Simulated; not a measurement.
# A run on Al2Cu that went wrong

The input below was meant for crystalline Al2Cu, with r2SCAN, plane waves and PAW.

```yaml
crystal:
  lattice:
    - [4.105182, 0.0, 0.0]
    - [0.0, 4.105182, 0.0]
    - [0.0, 0.0, 2.891313]
  atoms:
    - { symbol: Al, position: [0.0, 0.0, 0.0] }
    - { symbol: Al, position: [0.0, 0.5, 0.5] }
    - { symbol: Cu, position: [0.5, 0.0, 0.5] }
basis:
  ecutwfc: 500
kpoints:
  mp_grid: { grid: [10, 10, 14] }
hamiltonian:
  xc: r2scan
scf:
  occupations: { method: gaussian, width: 0.1 }
  max_iter: 78
output:
  forces: true
  stress: true
  eigenvalues: true
```

Command:

```bash
dft run input.yaml --threads 1 --pin off --max-ram 2560MiB --backend cpu --events-out ev --progress --plain --runs-dir out
```

From the log (HF is the Harris–Foulkes energy, dr2 the density residual in eV):

```text
Crystal: 3 atoms, lattice volume = 48.726 Å³
Basis set: ecut = 500 eV, 1243 PW (Γ), exchange–correlation on 120×120×96 points (64 copies of the dense FFT grid, shifted against one another)
Bands: 17, of which v1, the nominal top of the filled ones, is band 13 counted from 1 (12 counted from 0)
Symmetry: 8 space group operations
Space group: Pmmm (ITA 47), of the structure as read, at distance tolerance 3.7e-5 Å
k-points: 288 of 1400
PAW frozen core: Al, regenerated for the run's functional (the file was generated under x = pbe(κ = 0.804, μ = 0.2195), c = pbe(β = 0.0667))
PAW frozen core: Cu, regenerated for the run's functional (the file was generated under x = pbe(κ = 0.804, μ = 0.2195), c = pbe(β = 0.0667))
Initial density: superposition of atomic densities, corrected by the library's trained network
SCF iter   1: HF=-7711.305918 eV  Δρ=2.80e-2  dr2=2.72e-1  dr2_τ=1.39e-2
SCF iter   2: HF=-7711.325094 eV  Δρ=2.20e-2  dr2=1.25e-1  dr2_τ=1.55e-3
SCF iter   3: HF=-7711.288168 eV  Δρ=5.63e-3  dr2=1.70e-2  dr2_τ=5.94e-5
SCF iter   4: HF=-7711.284406 eV  Δρ=1.56e-3  dr2=6.15e-4  dr2_τ=9.96e-6
SCF iter   5: HF=-7711.284656 eV  Δρ=5.20e-4  dr2=2.17e-4  dr2_τ=1.33e-6
SCF iter   6: HF=-7711.284640 eV  Δρ=3.70e-4  dr2=7.82e-5  dr2_τ=2.09e-7
SCF iter   7: HF=-7711.284628 eV  Δρ=7.67e-5  dr2=3.27e-6  dr2_τ=9.96e-9
SCF iter   8: F=-7711.284628 eV  HF=-7711.284628 eV  Δρ=9.01e-6  dr2=7.90e-8  dr2_τ=3.77e-10
SCF 1 converged in 8 iterations: F = -7711.284628 eV  dr2 = 7.90e-8
SCF converged after 8 iterations
Free energy (F): -7711.284628 eV
E sigma→0 (E₀):  -7711.281743 eV
Entropy (-TS):   -0.005770 eV (-1.923 meV/atom)
Fermi energy:    8.949618 eV
--- Forces (eV/Å), atoms counted from 1 ---
  atom   1  Al    -0.00000000     0.00000000     0.00000000
  atom   2  Al     0.00000000     0.00000000     0.00000000
  atom   3  Cu    -0.00000000     0.00000000     0.00000000
--- Stress (GPa, compression-positive) ---
       -4.768405       0.000000       0.000000
        0.000000      13.529854       0.000000
        0.000000       0.000000       4.866060
  P = ⅓ Tr σ = 4.5425 GPa (45.425 kbar)
```

**Question.** The run finished without an error. What is wrong all the same?

**Answer.** The fault is two atoms' positions swapped. Two unlike atoms sit on each other's sites. The cure is the atoms on their own sites.

Mended input, as a difference (which also takes the iteration limit of the reference run):

```diff
 crystal:
   atoms:
-    - { symbol: Al, position: [0.0, 0.0, 0.0] }
+    - { symbol: Al, position: [0.5, 0.0, 0.5] }
-    - { symbol: Cu, position: [0.5, 0.0, 0.5] }
+    - { symbol: Cu, position: [0.0, 0.0, 0.0] }
 scf:
-  max_iter: 78
```

Result of the mended run: a pressure of -2.16 GPa, no gap. The faulty run's energy lay 297 meV per atom higher.

The mended run took 13 s on 1 thread of Intel(R) Xeon(R) Platinum 8375C CPU @ 2.90GHz (Ice Lake) (shared host), peak memory 0.57 GiB.